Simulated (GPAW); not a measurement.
Runs of GPAW 26.7.0 on PbS. The structure is hexagonal, space group P-6m2 (No. 187). Conventional cell: a = 4.090 Å, b = 4.090 Å, c = 3.788 Å, α = 90.00°, β = 90.00°, γ = 120.00°. Around Pb (site symmetry -6m2) lie 6 S at 3.03 Å. Around S (site symmetry -6m2) lie 6 Pb at 3.03 Å. Measurements of this composition are mostly on another form, of space group No. 225.

```tsv
level	exact-exchange share	gap on the mesh (eV)
PBE0	0.25	0.36
PBEh(alpha)	0.2	none
PBEh(alpha)	0.1	none
PBEh(alpha)	0.35	0.83
PBEh(alpha)	0.5	(a)
```

Alike in all rows: task single point; potentials or basis GPAW PAW data sets (gpaw-data 1.2.1), pw; no spin polarisation; cell as given; k mesh 3 × 3 × 2; cutoff (eV) 450; smearing fermi-dirac 0.05 eV; the mesh is coarse, so values aren't converged.

Q: Estimate the missing entries.

A: (a) 1.50.

Caveats: all runs use coarse meshes; exact exchange converges slowly with the k mesh, and this mesh is small; spin-orbit coupling is left out, which as a rule narrows the gap of such compounds by several tenths of an eV (some runs); an odd mesh through Γ misses points on the zone boundary, where band edges often lie (some runs).

A k mesh can miss the band edges, and the runs leave out spin-orbit coupling on Pb.

A gap of «none» marks a metal or a gap under the smearing width.

Wall time of the runs with 2 atoms in the input: PBE0 single point, 2.7 min; PBEh(alpha) single point (4 runs), 2.2 to 3.5 min each. They ran on 4 MPI ranks of Arm Neoverse V2. Each time covers all that its run computed. The hosts were shared, so the times are rough.
